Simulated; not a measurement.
AlAs: Ga on an Al site

The calculation used DFT PBE, scalar-relativistic, plane waves, PAW. Settings: 420 eV cutoff, 2×2×2 k-mesh, shifted by half a step, Gaussian smearing of 0.01 eV, collinear spin in charge +1, -1 alone.

Host crystal, relaxed:

```yaml
crystal:
  lattice:
    - [4.04165, 0.00000, 0.00000]
    - [-2.02083, 3.50017, 0.00000]
    - [0.00000, 0.00000, 6.64117]
  atoms:
    - { symbol: Al, position: [0.33333, 0.66667, 0.00070] }
    - { symbol: Al, position: [0.66667, 0.33333, 0.50070] }
    - { symbol: As, position: [0.33333, 0.66667, 0.37530] }
    - { symbol: As, position: [0.66667, 0.33333, 0.87530] }
```

Supercell of 36 atoms, rows in host cell vectors: 1 -1 1; 1 2 1; -2 -1 1. Atoms relax at the host's cell from a start displaced at random by 0.05 Å near the defect, so other minima may exist. The cell is small, so energies carry finite-size errors of tenths of an eV. The host's Kohn–Sham gap is 1.70 eV. Atoms are taken from and returned to the elements' standard states. Charged cells are corrected for image charges with the computed static dielectric tensor (mean 11.5) and aligned with the host's potential at far atoms (alignment terms reach 0.11 eV). No band-filling term is added, and the Fermi level counts from the host's valence band top.

Starting moments were lost in some runs.

Defect: Ga on an Al site at (0.333, 0.667, 0.001) of the host cell.

Problem. What is the formation energy of the neutral defect?

Solution. 0.31 eV.

Problem. Does the neutral defect carry a moment, and how do its surroundings relax?

Solution. The neutral run had no spin polarisation, so a moment wasn't tested. The nearest neighbours before are 3 As at 2.48 Å, 1 As at 2.49 Å; after relaxation the atoms near the site are 4 As at 2.49 Å; the largest move is 0.01 Å.

Problem. Charges +1, 0, -1 were computed. Which is stable where in the gap?

Solution. Among the charges computed the stable one is 0 at the valence band top and stays so across the gap. In charge +1, -1 the extra carrier would gain by moving to a band edge of the host, so it isn't bound in the gap. In charge +1, -1 the cell has partly filled bands: a level of the defect may be part filled, the carrier may sit in the host's bands, or levels may cross between the k points, so transitions that involve it are doubtful. Levels between neighbouring charges: (+1/0) -0.23 eV, (0/-1) 1.91 eV.

Cost: 7 of the runs behind this took 1.9 s to 1.8 min of wall time each (median 28 s), on 1 to 4 threads of Intel Xeon 6975P-C (Granite Rapids), where recorded. Among them: PBE single point, 5.8 s on 4 threads; PBE relaxation (3 runs), 52 s to 1.8 min each on 4 threads. Launch command of the longest: `dft run input.yaml --threads 4 --pin off --max-ram 10240MiB --backend cpu --events-out ev --progress --plain --runs-dir out`. Each time covers all that its run computed. Some machines were shared with other jobs. The program was a development build.
